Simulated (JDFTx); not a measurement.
TlI, 2 atoms in the cell. The structure is cubic, space group Pm-3m (No. 221). Conventional cell: a = 4.198 Å, b = 4.198 Å, c = 4.198 Å, α = 90.00°, β = 90.00°, γ = 90.00°. Around Tl (site symmetry m-3m) lie 8 I at 3.64 Å. Around I (site symmetry m-3m) lie 8 Tl at 3.64 Å. 

* Program: JDFTx 1.7.0 (patched build)
* Task: single point
* Functional: PBEsol
* Potentials or basis: PseudoDojo-SR-PBEsol-0.4.1-standard with smoothed tails
* Cutoff: 952 eV
* Density cutoff: 7619 eV
* k mesh: 6 × 6 × 6
* Occupations: fermi-dirac, width 0.05 eV
* Spin: no spin polarisation
* Local potential set to -Z/r beyond: 6 bohr
* Bands: 16
* Density cutoff over wavefunction cutoff: 8
* Max SCF steps: 100
* SCF threshold on the energy: 1e-09 Ha
* Solver of the electrons: scf
* Further solve for the empty bands: yes

Potentials or basis: PseudoDojo-SR-PBEsol-0.4.1-standard with smoothed tails.

Command:

```sh
$ jdftx -c 2 -i TlI.in -o TlI.out
```

Hardware: 2 threads of Arm Neoverse V1, on a shared host.

Question: How long does it take, and how much memory?

Answer: It took 48 s on 2 threads of Arm Neoverse V1 (shared host), peak memory 0.13 GiB. Counts: scf iterations 11, bands 16, k points 20, plane waves 4939.
